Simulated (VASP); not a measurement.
Set up this calculation in VASP 6.6.1, as the native input.

```
Task                   : relaxation of cell and atoms
Functional             : vdW-DF
Potentials or basis    : VASP PAW PBE potentials, release 64 (Sb, Mg)
Cutoff                 : 600 eV
k mesh                 : 7 × 7 × 4
Occupations            : fermi-dirac, width 0.05 eV
Spin                   : no spin polarisation
Further INCAR settings : ALGO = Fast; EDIFF = 1e-06; IBRION = 2; EDIFFG = -0.01; NSW = 40; ISIF = 3
```

The structure of Mg3Sb2 lies in POSCAR:

```
Mg3Sb2
1.0
    4.5820000000      0.0000000000      0.0000000000
   -2.2910000000      3.9681284001      0.0000000000
    0.0000000000      0.0000000000      7.2440000000
Sb Mg
2 3
Direct
    0.6666666667      0.3333333333      0.7650000000
    0.3333333333      0.6666666667      0.2350000000
    0.0000000000      0.0000000000      0.0000000000
    0.6666666667      0.3333333333      0.3700000000
    0.3333333333      0.6666666667      0.6300000000
```

One way to write it, as run:

INCAR

```
SYSTEM = Mg3Sb2
AGGAC = 0.0
ALGO = Fast
EDIFF = 1E-6
EDIFFG = -0.01
ENCUT = 600
GGA = RE
IBRION = 2
ISIF = 3
ISMEAR = -1
LASPH = .True.
LCHARG = .False.
LREAL = .False.
LUSE_VDW = .True.
LWAVE = .False.
NELM = 60
NSW = 40
PREC = Accurate
SIGMA = 0.05
```

KPOINTS

```
k-points
0
Gamma
  7 7 4
  0 0 0
```

Potentials or basis: VASP PAW PBE potentials, release 64 (Sb, Mg).

The run is started by

```bash
$ cat potpaw_PBE.64/Sb/POTCAR potpaw_PBE.64/Mg/POTCAR > POTCAR
$ mpirun -np 1 vasp_std > vasp.out
```

Results of the run:

```json
{
 "Relaxed volume": "27.50 Å³/atom",
 "Relaxed cell": "a = 4.636 Å, b = 4.636 Å, c = 7.385 Å, α = 90.00°, β = 90.00°, γ = 120.00°",
 "Space group after relaxing (to 0.05 Å)": "P-3m1 (No. 164)",
 "Energy gained by relaxing": "12.9 meV/atom",
 "Ionic steps": "10",
 "Pressure after relaxing": "0.0 GPa",
 "Band gap on the k mesh": "0.30 eV, indirect (least direct gap 1.04 eV)"
}
```

Caveat: the PAW data sets were made with another functional, which shifts forces and pressure a little; spin-orbit coupling is left out, which moves the levels of the heavy elements; an odd mesh through Γ misses points on the zone boundary, where band edges often lie.

Wall time 17 min on 1 thread of Intel(R) Xeon(R) Platinum 8375C CPU @ 2.90GHz (Ice Lake), on a shared host, peak memory 0.78 GiB.
